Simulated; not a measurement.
**Cu$_{2}$As: reading a single point**

```xyz
6
Lattice="3.8400 0.0000 0.0000 0.0000 3.8400 0.0000 0.0000 0.0000 6.0235" Properties=species:S:1:pos:R:3 pbc="T T T"
As    0.0000    1.9200    4.2707
As    1.9200    0.0000    1.7528
Cu    0.0000    0.0000    0.0000
Cu    1.9200    1.9200    0.0000
Cu    0.0000    1.9200    1.8251
Cu    1.9200    0.0000    4.1984
```

Level: PBE, spin-orbit coupling; 420 eV; 7×7×5 Γ-centred mesh; gaussian occupations (width 0.1173 eV); the program, fixed geometry.

The state carries no moments; the state need not be the lowest.

**Question.** What does the stress say?

**Answer.** The pressure is -2.9 GPa (compression positive), so with the atoms held at these fractions the cell would first shrink.

**Question.** Where is the largest force?

**Answer.** The largest is on As1 (and as large on other atoms): 0.26 eV/Å, components (0.00, 0.00, 0.26). It makes 180° with the line to a nearest neighbour, Cu5 at 2.45 Å, pointing away from it.

**Question.** What happens at the Fermi level?

**Answer.** It is a metal, with about 2.3 states/eV a cell as the mean within 0.25 eV of the Fermi level, mostly As p (56 %) and Cu d (28 %).

**Question.** Give the Bader charges.

**Answer.** Bader charges in e: Cu +0.13 to +0.20, As -0.33. In the mean Cu gives up most and As takes most.

Origin: a database entry at a rescaled volume. Caveats: the SCF threshold is loose for a stress.

Run time: the run behind this (6 atoms in its input) needed 5.1 min on 2 threads (processor not recorded). The program was a development build.
